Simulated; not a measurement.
# NiPt: equation of state with LDA

NiPt:

```
Pt Ni
1.0
     1.35360    0.78150    4.22965
    -1.35360    0.78150    4.22965
     0.00000   -1.56300    4.22965
Pt Ni
1 1
Direct
  0.50000 0.50000 0.50000
  0.00000 0.00000 0.00000
```

The cell comes from a database or a generator and needn't be the stable form of this composition.

```yaml
Program: an electronic-structure code
Task: equation of state
Functional: LDA
Potentials_or_basis: all-electron LAPW, scalar-relativistic
Basis_error_allowed: 0.001 eV/atom
k_mesh: 11 × 11 × 11
Occupations: fermi-dirac, width 0.05 eV
Spin: collinear spin, ferromagnetic start
Starting_moments: "[0.0, 1.0] μB"
```

```
Equilibrium volume                        : 12.69 Å³/atom
Bulk modulus at fixed shape and positions : 273 GPa
Pressure derivative of the bulk modulus   : 5.1
```

Energy against volume, from the lowest point:
```csv
volume (Å³/atom),energy (meV/atom)
12.617,0.00
12.886,2.21
13.154,13.21
13.423,31.95
13.691,57.51
13.960,89.02
14.228,125.75
```

All runs of the series together: 6.6 min on 2 threads of Arm Neoverse V2 (shared host).

Caveat: the cell was scaled at fixed shape and fractional positions, which overstates the stiffness of a crystal with free parameters, most of all of layers and chains. Spin-orbit coupling is left out, which matters for the levels of Pt.
